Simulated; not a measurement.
H4OF2: which input changes reach the field gradients?

Cell: an entry of the Crystallography Open Database (COD), its atoms then relaxed with PBE in this cell.

Space group P2_1/c (No. 14); a = 3.4710, b = 6.0090, c = 11.3700 Å, β = 96.80°.

```csv
site,Wyckoff,site symmetry,x,y,z
H1,4e,1,0.0789,0.3511,0.3851
H5,4e,1,0.2669,0.3059,0.0555
H9,4e,1,0.3323,0.3970,0.1972
H13,4e,1,0.5969,0.1845,0.1543
O,4e,1,0.4618,0.3324,0.1278
F21,4e,1,0.1951,0.4868,0.3038
F25,4e,1,0.9774,0.2508,0.4474
```

One atom of each set is listed.

Reference run. Level of theory: DFT, PBE, plane waves and PAW, scalar-relativistic, 420 eV cutoff, Γ-centred 6×4×2 k-points, Fermi–Dirac smearing 0.02 eV.

It gives V_zz (10²¹ V/m²) F25 15.83 (η 0.30), O -12.96 (η 0.10), H5 2.44 (η 0.15), among others. Each of these runs changes the input as listed (caps on SCF iterations aside):

A. magnetization: not typed → {spin_polarized: true}
B. kpoints.mp_grid.grid: [6, 4, 2] → [4, 3, 1]; total_charge: not typed → -1; scf.algorithm: not typed → direct_min
C. basis.ecutwfc: not typed → 120 eV

Task: How does each run end, and how far do the gradients move?

Result: 

| run | F25 V_zz (η) | O V_zz (η) | H5 V_zz (η) | largest change of a gradient tensor, all atoms | note |
| --- | --- | --- | --- | --- | --- |
| A | 15.83 (0.30) | -12.96 (0.10) | 2.44 (0.15) | 0.00 | converged |
| B | 15.63 (0.29) | -12.94 (0.11) | 2.46 (0.15) | 0.24 | converged; cell charge -1 on a uniform background; no gap left; mesh coarser than the reference's; odd number of electrons without spin polarisation |
| C | 4.42 (0.30) | -3.27 (0.08) | 4.54 (0.10) | 11.41 | converged; cutoff below the recommended one |

Run C moves them most, on F25 (V_zz from 15.83 to 4.42); against its own size the tensor moves most on H5 among sites above 0.3 (by 2.10, V_zz from 2.44 to 4.54). Run C holds a cutoff far too low, so its numbers aren't properties of the crystal.

Run B changes kpoints.mp_grid.grid, total_charge together, so the table can't tell their shares apart.

Cost: 4 timed runs behind this (inputs of 28 atoms) needed 11 s to 3.8 min of wall time each, on one thread of Arm Neoverse V1. Launch command: `dft run input.yaml --threads 1 --pin off --max-ram 3072MiB --backend cpu --events-out ev --progress --plain --runs-dir out`. The hosts were shared, and the program was a development build.
